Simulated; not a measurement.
Crystal: CuO.

```xyz
4
Lattice="2.8795 0.0000 0.0000 0.0391 2.8793 0.0000 0.0175 0.0172 5.1763" Properties=species:S:1:pos:R:3 pbc="T T T"
Cu    0.0195    1.4396    0.0000
Cu    1.4485    0.0086    2.5882
O     2.8881    0.0177    3.8817
O     0.0479    2.8788    1.2947
```

The cell comes from a database or a generator and needn't be the stable form of this composition.

```yaml
Program: an electronic-structure code
Task: relaxation of cell and atoms
Functional: PBEsol
Potentials_or_basis: all-electron LAPW, scalar-relativistic
Basis_error_allowed: 0.002 eV/atom
k_mesh: 9 × 9 × 5
Occupations: fermi-dirac, width 0.05 eV
Spin: no spin polarisation
```

At the start: volume 10.73 Å³/atom.

Where does the relaxation end?

Over 7 steps the energy falls by 2.4 meV/atom and the volume is 10.67 Å³/atom (-0.6 %); space group P4_2/mmc (No. 131, to 0.05 Å).

The path:
```
step  energy change (eV)  largest force (eV/Å)  volume (Å³)
   1              0.0000                0.0126        42.92
   2             -0.0071                0.0092        42.82
   3             -0.0095                0.0034        42.65
   4             -0.0095                0.0024        42.67
   5             -0.0096                0.0010        42.68
   6             -0.0096                0.0009        42.67
   7             -0.0096                0.0008        42.67
```

Final structure:
```
Cu O
1.0
     2.89527   -0.01890   -0.00389
     0.02039    2.89509   -0.00384
     0.01048    0.01042    5.09033
Cu O
2 2
Direct
  0.00000 0.50000 0.00000
  0.50000 0.00000 0.50000
  0.99975 0.00025 0.75000
  0.00025 0.99975 0.25000
```

Caveat: the run has no spin polarisation.

Timing: the PBEsol cell relaxation behind this (4 atoms in its input) took 4.9 min (wall time) on 2 threads of Arm Neoverse V2, with a peak memory of 1.3 GiB. Command: `dft run input.yaml --threads 2 --pin off --max-ram 8192MiB --backend cpu --events-out ev --progress --plain --runs-dir out`. The host was shared, and the program was a development build.
